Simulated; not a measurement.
## NMR crystallography of BaTiO3: given against relaxed positions

Start: an entry of the Crystallography Open Database (COD), atoms as given.

```xyz
5
Lattice="2.8277 1.6326 2.3177 -2.8277 1.6326 2.3177 0.0000 -3.2651 2.3177" Properties=species:S:1:pos:R:3 pbc="T T T"
Ba    0.0000    0.0000    0.0000
Ti    0.0000    0.0000    3.3793
O     0.0000    1.5996    2.3995
O    -1.3853   -0.7998    2.3995
O     1.3853   -0.7998    2.3995
```

Atom numbers follow the list; atoms alike are taken as one site, whose name carries the number of the first.

Method: Kohn–Sham DFT, PBE, plane waves and PAW, scalar-relativistic, 420 eV cutoff, Γ-centred 8×8×8 k-points, Fermi–Dirac smearing 0.02 eV.

The largest force at the start is 0.18 eV/Å. Relaxing the ions at fixed cell moves them by 0.014 Å at most (atom 1, Ba) and 0.011 Å rms. End positions:

```
CELL_PARAMETERS angstrom
2.82767 1.63255 2.31773
-2.82767 1.63255 2.31773
0.00000 -3.26511 2.31773
ATOMIC_POSITIONS crystal
Ba 0.99805 0.99805 0.99805
Ti 0.48636 0.48636 0.48636
O 0.51010 0.51010 0.01669
O 0.01669 0.51010 0.51010
O 0.51010 0.01669 0.51010
```

```tsv
site	atom	moved (Å)	first shell before	first shell after	V_zz before (10²¹ V/m²)	η before
Ba	1	0.014	12 O at 2.79–2.88 Å	12 O at 2.77–2.90 Å	0.35	0.00
Ti	2	0.003	6 O at 1.88–2.14 Å	6 O at 1.88–2.13 Å	1.06	0.00
O	3	0.012	2 Ti at 1.88–2.14 Å, angle 173°	2 Ti at 1.88–2.13 Å, angle 172°	2.13	0.04
```

(1) How do the gradients change?

## Answers

(1) 

| site | atom | V_zz after | η after | change of V_zz |
| --- | --- | --- | --- | --- |
| Ba | 1 | 0.31 | 0.00 | -0.04 |
| Ti | 2 | 1.07 | 0.00 | +0.01 |
| O | 3 | 2.21 | 0.01 | +0.08 |

The largest change of V_zz is on O, from 2.13 to 2.21. In per cent, |V_zz| changes by +1 on Ti, +4 on O (all sites that start above 0.5).

Without spin–orbit coupling (the program notes it for Ba) the gradients can shift by some per cent, and by up to a factor of two, as the program warns.
Before: At this cell the PBE pressure is 5 GPa, so with PBE the cell would grow if it were relaxed.
After: At this cell the principal stresses reach 5 GPa in size with PBE, which can matter for small gradients.

Time and hardware: of two timed runs behind this (inputs of 5 atoms), the shorter took 14 s of wall time and the longer 48 s, on one thread of Intel Xeon Platinum 8488C (Sapphire Rapids). Launch command: `dft run input.yaml --threads 1 --pin off --max-ram 3072MiB --backend cpu --events-out ev --progress --plain --runs-dir out`. The hosts were shared with other jobs. The program was a development build.
